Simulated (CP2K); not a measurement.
NiTe2 (Melonite):

```
CELL_PARAMETERS angstrom
3.86100 0.00000 0.00000
-1.93050 3.34372 0.00000
0.00000 0.00000 5.29700
ATOMIC_POSITIONS crystal
Te 0.66667 0.33333 0.75000
Te 0.33333 0.66667 0.25000
Ni 0.00000 0.00000 0.00000
```

Base run:

| Item | Value |
| --- | --- |
| Program | CP2K 2026.2 |
| Functional | TASK |
| Potentials or basis | POTENTIAL_UZH Te GTH-SCAN-q6, Ni GTH-SCAN-q18; TZVP-MOLOPT-SCAN-GTH, TZVP-MOLOPT-SR-GTH basis |
| Density cutoff | 11565 eV |
| k mesh | 8 × 8 × 5 |
| Occupations | fermi-dirac, width 0.05 eV |
| Spin | collinear spin, ferromagnetic start |
| Starting moments | [0.0, 0.0, 1.0] μB |

Its results: band gap on the k mesh none (metal or under the smearing width); pressure 4.0 GPa; net moment 0.25 μB per cell; site moments Te +0.03; Ni +0.19 μB; largest force 0.264 eV/Å.

Q: The run is repeated on the same cell with these changes: functional from TASK to r2SCAN; eps_default from 1.0E-9 to 1.0E-10. What comes out?

A: Band gap on the k mesh none (metal or under the smearing width); pressure 1.3 GPa; net moment 0.31 μB per cell; site moments Te +0.00; Ni +0.31 μB; largest force 0.064 eV/Å.

Caveats: the basis of atomic orbitals isn't converged, which shifts pressures, moduli and gaps; the potentials were made for another functional, which shifts forces and pressure (some runs).

Not every run made on this cell is shown here.

Wall time of the runs with 3 atoms in the input: r2SCAN band structure, 2.7 min; TASK band structure, 2.9 min. They ran on one thread of Arm Neoverse V2. Launch command: `OMP_NUM_THREADS=1 cp2k.psmp -i nite2_bands.inp -o nite2_bands.out`. This isn't a like-for-like benchmark. The hosts were shared with other jobs.
